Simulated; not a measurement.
## Why doesn't this MgO calculation finish?

System: MgO, a measured crystal structure (space group Fm-3m); the cell holds 2 atoms. Source: COD entry 9006470, which need not be the ambient phase.

Computed with DFT, PBE, PAW, plane waves, scalar-relativistic.

```yaml
crystal:
  lattice:
    - [0.0, 2.16525, 2.16525]
    - [2.16525, 0.0, 2.16525]
    - [2.16525, 2.16525, 0.0]
  atoms:
    - { symbol: Mg, position: [0.0, 0.0, 0.0] }
    - { symbol: O, position: [0.5, 0.5, 0.5] }
hamiltonian:
  xc: pbe
  pseudopotentials: { kind: paw }
basis:
  ecutwfc: 420
kpoints:
  mp_grid: { grid: [8, 8, 8] }
scf:
  occupations: { method: gaussian, width: 0.03 }
  lower_state_search: "off"
  algorithm: density_mixing
  max_iter: 50
  mixing: { algorithm: anderson, ndim: 1, beta: 0.9, preconditioner: none }
output:
  forces: true
  stress: true
```

The starting density is a sum of atomic densities corrected by a trained network, so it is already close to self-consistency.

Gaps of semilocal functionals run low against measured ones.

Command:
```sh
dft run input.yaml --threads 2 --pin off --max-ram 5120MiB --backend cpu --events-out ev --progress --plain --runs-dir out
```

It took 3 s on 2 threads of Arm Neoverse V1 (shared host), peak memory 0.18 GiB.

```
SCF iter   1: F=—  HF=-2494.113943 eV  |F-HF|=—  |Δ(HF+E_count)|=         —  Δρ=9.98e-4  dr2=1.46e-4  ethr=1.77e-3  ⟨swp⟩=5.9  Hψ=2034  notcnv=0
SCF iter   2: F=—  HF=-2494.114355 eV  |F-HF|=—  |Δ(HF+E_count)|=   4.12e-4  Δρ=2.10e-3  dr2=6.94e-4  ethr=9.10e-7  ⟨swp⟩=2.9  Hψ=962  notcnv=0
SCF iter   3: F=—  HF=-2494.114748 eV  |F-HF|=—  |Δ(HF+E_count)|=   3.92e-4  Δρ=3.66e-3  dr2=2.06e-3  ethr=9.10e-7  ⟨swp⟩=2.0  Hψ=572  notcnv=0
SCF iter   4: F=—  HF=-2494.115935 eV  |F-HF|=—  |Δ(HF+E_count)|=   1.19e-3  Δρ=6.34e-3  dr2=6.21e-3  ethr=9.10e-7  ⟨swp⟩=3.3  Hψ=693  notcnv=0
SCF iter   5: F=—  HF=-2494.119545 eV  |F-HF|=—  |Δ(HF+E_count)|=   3.61e-3  Δρ=1.10e-2  dr2=1.87e-2  ethr=9.10e-7  ⟨swp⟩=3.1  Hψ=784  notcnv=0
SCF iter   6: F=—  HF=-2494.130307 eV  |F-HF|=—  |Δ(HF+E_count)|=   1.08e-2  Δρ=1.91e-2  dr2=5.64e-2  ethr=9.10e-7  ⟨swp⟩=4.0  Hψ=878  notcnv=0
SCF iter   7: F=—  HF=-2494.162995 eV  |F-HF|=—  |Δ(HF+E_count)|=   3.27e-2  Δρ=3.31e-2  dr2=1.69e-1  ethr=9.10e-7  ⟨swp⟩=4.0  Hψ=1130  notcnv=0
[... 36 iterations left out ...]
SCF iter  44: F=—  HF=-2627.193298 eV  |F-HF|=—  |Δ(HF+E_count)|=    2.72e1  Δρ=1.45e0  dr2=3.23e2  ethr=9.10e-7  ⟨swp⟩=9.9  Hψ=2483  notcnv=0
SCF iter  45: F=—  HF=-2654.354357 eV  |F-HF|=—  |Δ(HF+E_count)|=    2.72e1  Δρ=1.45e0  dr2=3.23e2  ethr=9.10e-7  ⟨swp⟩=8.1  Hψ=2387  notcnv=0  defer=17
SCF iter  46: F=—  HF=-2627.193250 eV  |F-HF|=—  |Δ(HF+E_count)|=    2.72e1  Δρ=1.45e0  dr2=3.23e2  ethr=9.10e-7  ⟨swp⟩=9.9  Hψ=2534  notcnv=0
SCF iter  47: F=—  HF=-2654.354411 eV  |F-HF|=—  |Δ(HF+E_count)|=    2.72e1  Δρ=1.45e0  dr2=3.23e2  ethr=9.10e-7  ⟨swp⟩=8.1  Hψ=2437  notcnv=0  defer=17
SCF iter  48: F=—  HF=-2627.193222 eV  |F-HF|=—  |Δ(HF+E_count)|=    2.72e1  Δρ=1.45e0  dr2=3.23e2  ethr=9.10e-7  ⟨swp⟩=2.0  Hψ=3032  notcnv=0
SCF iter  49: F=—  HF=-2654.354903 eV  |F-HF|=—  |Δ(HF+E_count)|=    2.72e1  Δρ=1.45e0  dr2=3.23e2  ethr=9.10e-7  ⟨swp⟩=1.9  Hψ=3006  notcnv=0
SCF iter  50: F=—  HF=-2627.192782 eV  |F-HF|=—  |Δ(HF+E_count)|=    2.72e1  Δρ=1.45e0  dr2=3.23e2  ethr=9.10e-7  ⟨swp⟩=2.0  Hψ=3219  notcnv=0
did not converge after 50 iterations: dr2 = 3.23e2 (threshold 1.00e-7), under the density mixer `anderson` [...]
```

**Question.** What is the cause, and what cures it?

**Answer.** The run falls into a cycle of 2 steps and the residual stays around 3e+02 eV: the energy estimate swings by 27 eV, as each step overshoots and the next one undoes it. The setting at fault is “linear mixing, β 0.9, no preconditioner”: with the default settings (MSR1 mixing, preconditioner none) the same cell converges in 6 iterations, with a gap of 3.98 eV on the k-mesh. Simple mixing is stable only while β stays under 2 divided by the largest eigenvalue of the (preconditioned) dielectric matrix; here it overshoots. Changes that cure it: mixing history raised to 8 (5 iterations); Kerker preconditioner added (12 iterations); β lowered to 0.225 (9 iterations); a switch to direct minimisation allowed after 20 iterations, with a limit of 50 (25 iterations).
